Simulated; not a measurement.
CrCuSe2:

```
Se Cu Cr
1.0
     1.83800    1.06117    6.45667
    -1.83800    1.06117    6.45667
     0.00000   -2.12234    6.45667
Se Cu Cr
2 1 1
Direct
  0.26100 0.26100 0.26100
  0.73900 0.73900 0.73900
  0.85600 0.85600 0.85600
  0.00000 0.00000 0.00000
```

Base run:

```yaml
Program: an electronic-structure code
Functional: r2SCAN
Potentials_or_basis: built-in PAW
Cutoff: "500 eV (not typed: the program's choice for these potentials)"
k_mesh: 9 × 9 × 9
Occupations: fermi-dirac, width 0.05 eV
Spin: collinear spin, ferromagnetic start
Starting_moments: "[0.0, 0.0, 0.6, 3.0] μB"
Hubbard_terms: Cr d U = 4 eV, Cu d U = 4 eV
```

Its results: band gap on the k mesh none (metal or under the smearing width); pressure 4.9 GPa; net moment 3.00 μB per cell; site moments Se -0.17, -0.22; Cu -0.06; Cr +3.32 μB; largest force 1.031 eV/Å.

Task: After a change of settings the same cell gave: band gap on the k mesh 0.13 eV, indirect (least direct gap 0.91 eV); pressure 2.8 GPa; net moment 3.00 μB per cell; site moments Se -0.10, -0.15; Cu -0.05; Cr +3.11 μB; largest force 1.017 eV/Å. Which change was it?
A. hubbard terms from Cr d U = 4 eV, Cu d U = 4 eV to Cr d U = 3 eV, Cu d U = 3 eV
B. hubbard terms from Cr d U = 4 eV, Cu d U = 4 eV to Cr d U = 2 eV, Cu d U = 2 eV
C. hubbard terms from Cr d U = 4 eV, Cu d U = 4 eV to none; hubbard projectors from ortho-atomic (the default) to none

Result: B.

Caveats: the magnetic or orbital state may not be the lowest; only a ferromagnetic start was run, and an antiferromagnetic order may lie lower in energy; the PAW data sets come from PBE, with cores solved anew for the run's functional, which leaves a small shift of forces and pressure; forces of over 1 eV/Å show positions far from the minimum, so gaps and moduli don't describe the material at rest; the k mesh misses the band edges, so the gap on the mesh is wider than the one along the path (some runs).

Wall-clock times with 4 atoms in the input: r2SCAN+U band structure (4 runs), 2.4 to 3.4 min each; r2SCAN band structure, 2.9 min. They ran on 2 threads of Arm Neoverse V2. Launch command: `dft run input.yaml --threads 2 --pin off --max-ram 5632MiB --backend cpu --events-out ev --progress --plain --runs-dir out`. Each time covers all that its run computed. The hosts were shared, and the program was a development build.
